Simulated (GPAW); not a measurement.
The system is CdO.

```xyz
4
Lattice="3.6439 0.0000 0.0000 -1.8219 3.1557 0.0000 0.0000 0.0000 5.7285" Properties=species:S:1:pos:R:3 pbc="T T T"
Cd    0.0000    2.1038    5.7208
Cd    1.8219    1.0519    2.8566
O     0.0000    2.1038    2.2126
O     1.8219    1.0519    5.0768
```

Measurements of this composition are mostly on another form, of space group No. 225.

Base run:

```yaml
Program: GPAW 26.7.0
Functional: r2SCAN
Potentials_or_basis: GPAW PAW data sets (gpaw-data 1.2.1)
Cutoff: 800 eV
Basis: pw
k_mesh: 5 × 5 × 3
Occupations: fermi-dirac, width 0.05 eV
Spin: no spin polarisation
```

Its results: pressure -1.2 GPa; largest force 0.011 eV/Å.

After a change of settings the same cell gave: pressure 0.2 GPa; largest force 0.011 eV/Å. Which change was it?
A. functional from r2SCAN to SCAN
B. functional from r2SCAN to TPSS
C. functional from r2SCAN to BLYP; potentials or basis from GPAW PAW data sets (gpaw-data 1.2.1) to PAW data sets generated in the run's folder for this functional
D. functional from r2SCAN to LDA; potentials or basis from GPAW PAW data sets (gpaw-data 1.2.1) to the program's PAW data sets (release 1.2.1) made for this functional

B.

Caveats: some runs use coarse meshes; the PAW data sets were made with another functional, which shifts forces and pressure a little.

Runs at the PBE level aren't shown here.

Time and hardware: 8 timed runs behind this (inputs of 4 atoms) needed 2.1 to 6.9 min of wall time each (median 2.4 min), on one thread of Arm Neoverse V1. Of these: BLYP band structure, 2.2 min; LDA band structure, 2.3 min; SCAN band structure, 6.5 min; r2SCAN band structure, 6.5 min; TPSS band structure, 6.9 min. This isn't a like-for-like benchmark. The hosts were shared with other jobs.
